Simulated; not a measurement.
Computed with an electronic-structure code (plane waves, PAW, 420 eV cutoff): PBE, scalar-relativistic, no spin polarisation, Γ-centred 6×6×6 mesh, 0.05 eV Gaussian smearing; PAW files: the program's generated set soft_2.

The calculation on XB2C2, where X is one element, gave:

```json
{
 "Space group": "P4/mbm (No. 127)",
 "Conventional cell": "a = 5.399 Å, b = 5.399 Å, c = 3.992 Å, α = 90.00°, β = 90.00°, γ = 90.00°",
 "Volume": "11.64 Å³/atom",
 "Band gap": "zero (metallic)",
 "Density of states at the Fermi level": "0.20 states/(eV·atom)",
 "f electrons (orthogonalised atomic orbitals)": "X 0.27",
 "Formation energy from the elements (0 K, uncorrected)": "-0.44 eV/atom",
 "Bulk modulus (Birch–Murnaghan)": "148 GPa",
 "Pressure derivative B0′": "4.1"
}
```

Sites: X on 2a, B on 4h, C on 4h.

Q: Which element is X?
A. Ba
B. La
C. Cs
D. Ce

A: B. X is La, so the compound is LaB2C2.

The chain of runs began from a cell as deposited in COD, expanded in volume.

Scalar-relativistic only: spin–orbit splittings of the heavy atoms' levels are missing.

Wall time of the runs with 10 atoms in the input, where recorded: PBE fixed-volume relaxation (7 runs), 18 to 24 s each; PBE single point, 25 s. They ran on 4 threads of Arm Neoverse N1. This isn't a like-for-like benchmark. The hosts were shared, so the times are rough. The program was a development build.
